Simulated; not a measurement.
**Energy ranking of Sb structures**

Theory: DFT r2SCAN, scalar-relativistic, plane waves, PAW. Settings: cutoff 500 eV, Γ-centred meshes no coarser than 0.19 Å⁻¹ for metals and 0.3 Å⁻¹ for insulators (2π included), Gaussian smearing.

Temperature and zero-point effects are left out. Only the structures computed here compete, so a lower one can exist. For metals, differences of a few meV/atom aren't resolved. Weakly bound directions are ill-defined at this level, which has no dispersion term (Sb Cmce). Spin–orbit coupling is left out. No run is spin-polarised.

| # | started from | space group | atoms | V (Å³/atom) | ΔE (meV/atom) | gap on mesh (eV) |
| --- | --- | --- | --- | --- | --- | --- |
| 1 | database cell | R-3m (No. 166) | 2 | 31.6 | 0 | 0.00 |
| 2 | black phosphorus type | Cmce (No. 64) | 4 | 33.8 | 29 | 0.00 |
| 3 | database cell | Pm-3m (No. 221) | 1 | 29.4 | 58 | 0.00 |
| 4 | beta-tin type | I4_1/amd (No. 141) | 2 | 29.1 | 174 | 0.00 |
| 5 | lonsdaleite type, changed | P6_3/mmc (No. 194) | 4 | 38.6 | 198 | 0.00 |
| 6 | simple hexagonal type | P6/mmm (No. 191) | 1 | 28.7 | 221 | 0.00 |
| 7 | alpha-boron type, changed | R-3m (No. 166) | 12 | 34.3 | 319 | 0.00 |
| 8 | database cell | Im-3m (No. 229) | 1 | 26.9 | 357 | 0.00 |
| 9 | omega type | P6/mmm (No. 191) | 3 | 27.2 | 376 | 0.00 |
| 10 | diamond type | Fd-3m (No. 227) | 2 | 41.8 | 380 | 0.00 |
| 11 | graphite type, changed | P6_3/mmc (No. 194) | 4 | 34.4 | 423 | 0.00 |
| 12 | database cell | P6_3/mmc (No. 194) | 2 | 27.1 | 423 | 0.00 |
| 13 | indium (bct) type | I4/mmm (No. 139) | 1 | 28.2 | 427 | 0.00 |
| 14 | samarium (9R) type | R-3m (No. 166) | 3 | 27.2 | 428 | 0.00 |
| 15 | dhcp type | P6_3/mmc (No. 194) | 4 | 27.1 | 436 | 0.00 |
| 16 | fcc type | Fm-3m (No. 225) | 1 | 27.2 | 474 | 0.00 |
| 17 | beta-tungsten (A15) type | Pm-3n (No. 223) | 8 | 27.7 | 541 | 0.00 |

The lowest structure: Space group R-3m (No. 166), trigonal, a = 4.341 Å, c = 11.608 Å. Sb has 3 Sb at 2.92 Å and 3 Sb at 3.45 Å.

```cif
data_structure
_symmetry_space_group_name_H-M 'R-3m:H'
_symmetry_Int_Tables_number 166
_cell_length_a 4.3410
_cell_length_b 4.3410
_cell_length_c 11.6083
_cell_angle_alpha 90.000
_cell_angle_beta 90.000
_cell_angle_gamma 120.000
_cell_volume 189.44
loop_
_atom_site_label
_atom_site_type_symbol
_atom_site_symmetry_multiplicity
_atom_site_Wyckoff_symbol
_atom_site_fract_x
_atom_site_fract_y
_atom_site_fract_z
_atom_site_occupancy
Sb1 Sb 6 c 0.00000 0.00000 0.23140 1
```

The second: Space group Cmce (No. 64), orthorhombic, a = 4.259 Å, b = 12.521 Å, c = 5.074 Å. Sb is coordinated by 3 Sb at 2.86–2.88 Å.

(1) Which structure would take over first under pressure, if all were incompressible?

Results:

(1) Number 3, Pm-3m (No. 221), has the least ΔE/ΔV: 58 meV/atom over 31.57 − 29.43 Å³/atom, about 4.3 GPa. This crude estimate ignores compression.

Run times: 28 of the runs behind this (r2SCAN cell relaxation) took 8.9 s to 12 min of wall time each (median 2.6 min), on 1 to 4 threads of AMD EPYC 9R45 (Zen 5) or Intel Xeon Platinum 8488C (Sapphire Rapids), where recorded. Some hosts were shared, so the times are rough. The program was a development build.
